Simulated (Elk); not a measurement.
Doping HgPt through the nuclear charge of Hg

In a virtual crystal each site holds one averaged atom with a fractional nuclear charge, a model of a random alloy or of doping without local disorder.

The cell is held:

```
cell (Å)
  2.9710 0.0000 0.0000
  0.0000 2.9710 0.0000
  0.0000 0.0000 3.8250
atom  nuclear charge  fractional position
  1  80.00  0.0000 0.0000 0.0000
  2  78.00  0.5000 0.5000 0.5000
```

The cell is entry 1523215 of the Crystallography Open Database, unrelaxed.

Level of theory: DFT with PBE, scalar-relativistic, in Elk 11.2.3 (with local patches); a Γ-centred 11×11×8 k mesh, Fermi–Dirac smearing of 0.054 eV, R·Kmax = 7.5, lmax = 8, sphere radii Hg 2.55, Pt 2.55 bohr, no spin polarisation. all-electron APW+lo with Dirac cores.

Spin–orbit coupling is left out of the bands (the Dirac cores keep it), which matters for the heavy atoms. Elk's basis wasn't converged run by run.

Atom 1 changes charge, and the electrons follow. A fractional atom takes the basis of the next heavier element. The Pt 5s level counts as depth below the Fermi level (valence top where gapped). N(EF) comes from the interpolated density of states, gaps from the mesh and a band path.

| charges | gap (eV) | N(EF), interpolated DOS (states/eV/atom) | sphere electrons − Z, atom 1 | interstitial electrons | Pt 5s (eV) |
| --- | --- | --- | --- | --- | --- |
| 79.60 (Au–Hg) | 0.00 | 0.36 | -1.457 | 2.852 | 97.70 |
| 79.90 (Au–Hg) | 0.00 | 0.27 | -1.504 | 2.866 | 97.93 |
| 80.05 (Hg–Tl) | 0.00 | 0.25 | -1.532 | 2.876 | 98.04 |
| 80.30 (Hg–Tl) | 0.00 | 0.26 | -1.582 | ? | 98.34 |
| host + 0.30 e on a uniform background | 0.00 | 0.29 | -1.438 | 2.972 | 98.46 |

(1) Give the missing entry: row "80.30 (Hg–Tl)", column "interstitial electrons".

(2) One more run of the series gave gap (eV) = 0.00, N(EF), interpolated DOS (states/eV/atom) = 0.26, sphere electrons − Z, atom 1 = -1.522, interstitial electrons = 2.873, Pt 5s (eV) = 97.99. Which charges did it have?

(3) Test the rigid-band picture on the row 80.05 (Hg–Tl).

Answers

(1) 2.902.

(2) 80.00 (Hg). Other candidates weren't computed, and some may come near.

(3) It adds 0.05 electrons a cell. With a mean N(EF) of 0.51 states/eV a cell, rigid bands would move the Fermi level by +0.10 eV. The Pt 5s level deepens by +0.05 eV. The two needn't agree, since the added charge also shifts the potential at the watched atom.

Cost: 5 timed runs behind this (inputs of 2 atoms) needed 74 to 76 s of wall time each (median 76 s), on one thread of Arm Neoverse N1. Launch command: `OMP_NUM_THREADS=1 elk`. The machines were shared, so the times are rough.
